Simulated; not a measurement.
A crystal relaxed with r2SCAN in a PAW code has space group P-3m1 (No. 164) and a = 4.790 Å, c = 8.191 Å.

```csv
atom,site,x,y,z
Ba,1a,0.0000,0.0000,0.0000
Xx,2d,0.3333,0.6667,0.6231
Sb,2d,0.3333,0.6667,0.2692
```

r2SCAN gives an indirect gap of 1.20 eV, from Γ to M; the least direct gap is 1.97 eV at L. The HSE06 gap is indirect, 1.37 eV (Γ to M), below the direct gap of 2.12 eV at Γ. The PBE gap is indirect, 0.88 eV (Γ to M), below the direct gap of 1.50 eV at Γ. Meshes: r2SCAN 6×6×4, HSE06 6×6×2, PBE 6×6×4.

Task: Which element is Xx?
A. Be
B. Mg
C. Zn
D. Cd

Result: B. Xx is Mg: BaMg₂Sb₂ (started from an entry of an open crystallographic database). Around Ba lie 6 Sb at 3.54 Å; around Mg lie 4 Sb at 2.90 Å; around Sb lie 4 Mg at 2.90 Å and 3 Ba at 3.54 Å.

No spin polarisation and no zero-point or thermal motion.

No spin-orbit coupling is included; it can move band edges with weight on the heavy atoms by tenths of an eV.

The meshes of the hybrids are coarse, so their gaps aren't converged to the digits shown.

Cost: 7 timed runs behind this (inputs of 5 atoms) took 3.5 to 44 s of wall time each (median 12 s), on 2 threads of AMD EPYC 7R13 (Zen 3), plus one NVIDIA H100 GPU for 2 of the runs. The hosts were shared, and the program was a development build.
